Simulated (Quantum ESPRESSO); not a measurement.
HgS, 2 atoms in the cell. Symmetry: F-43m, No. 216, cubic system. Conventional cell: a = 5.852 Å, b = 5.852 Å, c = 5.852 Å, α = 90.00°, β = 90.00°, γ = 90.00°. Hg (site symmetry -43m) is surrounded by 4 S at 2.53 Å. S (site symmetry -43m) is surrounded by 4 Hg at 2.53 Å. Measurements of this composition are mostly on another form, of space group No. 152.

```yaml
Program: Quantum ESPRESSO 7.5
Task: equation of state
Functional: PBEsol
Dispersion: D4
Potentials_or_basis: PseudoDojo 0.4.1 SR PBEsol standard
Cutoff: 898 eV
Density_cutoff: 3592 eV
k_mesh: 8 × 8 × 8
Occupations: fermi-dirac, width 0.05 eV
Spin: no spin polarisation
Dispersion_computed_by: dftd4 4.3.1 through ASE
Mixing_beta: 0.5
Most_SCF_iterations: 120
SCF_threshold: 4e-10 Ry
```

Potentials or basis: PseudoDojo 0.4.1 SR PBEsol standard.

Command:

```bash
$ OMP_NUM_THREADS=1 python run.py
```

Hardware: 1 thread of AMD EPYC 7B13 (Zen 3), on a shared host.

Question: How long does it take, and how much memory?

Answer: It took 2.9 min on 1 thread of AMD EPYC 7B13 (Zen 3) (shared host), peak memory 0.1 GiB. Counts: scf iterations 9, k pools 1, g dense 25893.
